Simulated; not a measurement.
## InCl3: the change of pressure and force along direction with displacement

All results are calculated. One atom of a crystal moved along a line, all else fixed, by plane-wave density functional theory with PAW datasets, free energies less that of the undisturbed cell, pressure positive in compression; scalar-relativistic.

The cell before atoms are moved (space group P6_3/mmc, No. 194):
```
InCl3
1.0
      9.5887     0.0000     0.0000
     -4.7943     8.3040     0.0000
      0.0000     0.0000     3.4114
In Cl
2 6
Direct
  0.66670 0.33330 0.25000
  0.33330 0.66670 0.75000
  0.78180 0.21820 0.75000
  0.43630 0.21820 0.75000
  0.78180 0.56370 0.75000
  0.21820 0.78180 0.25000
  0.56370 0.78180 0.25000
  0.21820 0.43630 0.25000
```

Settings of every row: functional LDA; dispersion none; spin none; wave cutoff 420 eV; k mesh 3x3x8; occupations gaussian; smearing width 0.05 eV; k shift 0x0x0; start as given; moved atom 3; direction -1, 0, 0 Cartesian unit vector.

Limits: odd k mesh can miss points on the zone edge; reference crystal is not relaxed; the cell comes from a prototype or a list of computed structures and needn't be the stable phase.

| row | displacement (Å) | pressure (GPa) | force along direction (eV/Å summed over the moved atoms) | energy change (eV a cell) |
| --- | --- | --- | --- | --- |
| 1 | -0.6 | -3.099 | 2.1717 | 0.8912 |
| 2 | -0.4 | -2.912 | 1.8817 | 0.4814 |
| 3 | -0.2 | -2.495 | 1.2732 | 0.1598 |
| 4 | 0 | ? | ? | ? |
| 5 | 0.2 | -0.729 | -1.271 | 0.0938 |
| 6 | 0.3 | -0.047 | -2.2251 | 0.2675 |
| 7 | 0.4 | 0.743 | -3.3065 | 0.543 |
| 8 | 0.5 | 1.647 | -4.5082 | 0.9328 |
| 9 | 0.6 | 2.665 | -5.8208 | 1.4484 |

Question: what pressure and force along direction should row 4 give?

Worked fit of pressure. Take t = displacement, in Å. The shown rows have t = -0.6, -0.4, -0.2, 0.2, 0.3, 0.4, 0.5, 0.6. Least squares give pressure = −1.8016 + 4.6951 × t + 4.4037 × t² GPa; a straight line predicts inner rows, each left out in turn, worse (root mean square 0.51 against 0.071 GPa). The rows lie off it by -0.066, 0.063, 0.069, -0.043, -0.050, -0.038, 0.000, 0.064 (root mean square 0.054 GPa), a smooth pattern that one more power would take up: the form is only approximate. The withheld row has t = 0, so the fit gives −1.8016 + 4.6951 × (0) + 4.4037 × (0)² = -1.802 GPa.

The calculation gave -1.789 GPa. The fit lies 0.013 GPa (0.23 % of the column's range) below it; its largest miss of a shown row is 0.069 GPa.

Worked fit of force along direction. Take t = displacement, in Å. The shown rows have t = -0.6, -0.4, -0.2, 0.2, 0.3, 0.4, 0.5, 0.6. Least squares give force along direction = 0.2289 − 6.58432 × t − 5.73203 × t² eV/Å summed over the moved atoms; a straight line predicts inner rows, each left out in turn, worse (root mean square 0.66 against 0.058 eV/Å summed over the moved atoms). The rows lie off it by 0.0557, -0.0638, -0.0433, 0.0462, 0.0372, 0.0155, -0.0119, -0.0356 (root mean square 0.042 eV/Å summed over the moved atoms). The withheld row has t = 0, so the fit gives 0.2289 − 6.58432 × (0) − 5.73203 × (0)² = 0.2289 eV/Å summed over the moved atoms.

The calculation gave 0.2474 eV/Å summed over the moved atoms. The fit lies 0.0185 eV/Å summed over the moved atoms (7.5 % of the value, 0.23 % of the column's range) below it; its largest miss of a shown row is 0.0638 eV/Å summed over the moved atoms.

The other values of row 4: energy change 0 eV a cell.
